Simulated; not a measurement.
Space group P-3m1 (No. 164). a = 2.808 Å, b = 2.808 Å, c = 4.474 Å, α = 90.00°, β = 90.00°, γ = 120.00°
```tsv
atom	site	symmetry	x	y	z
Ni	1b	-3m.	0.0000	0.0000	0.5000
O	2d	3m.	0.6667	0.3333	0.7135
```

Equation of state of this NiO2 structure (not necessarily the ground state), with shape and atoms relaxed at each volume where symmetry leaves them free. Computed with DFT PBE+U+D3(BJ), scalar-relativistic, plane waves, PAW.

Cutoff 420 eV; k points 12×12×6 on the computed 3-atom cell (Γ-centred); Gaussian smearing, width 0.02 eV; U_eff Ni 6.20 eV on the d shells (Löwdin-orthogonalised atomic orbitals); no spin polarisation.

```json
{"V (Å³/atom)": "8.959", "E − E(largest V) (meV/atom)": "18.42", "P (GPa)": "8.33", "gap on mesh (eV)": "0.89"}
{"V (Å³/atom)": "9.265", "E − E(largest V) (meV/atom)": "5.75", "P (GPa)": "5.15", "gap on mesh (eV)": "1.03"}
{"V (Å³/atom)": "9.570", "E − E(largest V) (meV/atom)": "-1.63", "P (GPa)": "2.79", "gap on mesh (eV)": "1.13"}
{"V (Å³/atom)": "9.876", "E − E(largest V) (meV/atom)": "-5.25", "P (GPa)": "1.14", "gap on mesh (eV)": "1.22"}
{"V (Å³/atom)": "10.181", "E − E(largest V) (meV/atom)": "-6.18", "P (GPa)": "-0.01", "gap on mesh (eV)": "1.30"}
{"V (Å³/atom)": "10.486", "E − E(largest V) (meV/atom)": "-5.41", "P (GPa)": "-0.79", "gap on mesh (eV)": "1.37"}
{"V (Å³/atom)": "10.792", "E − E(largest V) (meV/atom)": "-3.50", "P (GPa)": "-1.24", "gap on mesh (eV)": "1.44"}
{"V (Å³/atom)": "11.199", "E − E(largest V) (meV/atom)": "0.00", "P (GPa)": "-1.54", "gap on mesh (eV)": "1.51"}
```

Question: Fit a third-order Birch–Murnaghan equation to E(V).

Answer: V0 = 10.17 Å³/atom, B0 = 31 GPa, B0' = 13.2. B0' is unusual or poorly fixed by this range.

Cost: 8 runs of about 5.7 core-minutes in all, on Intel Xeon Platinum 8259CL (Skylake/Cascade Lake) (shared hosts).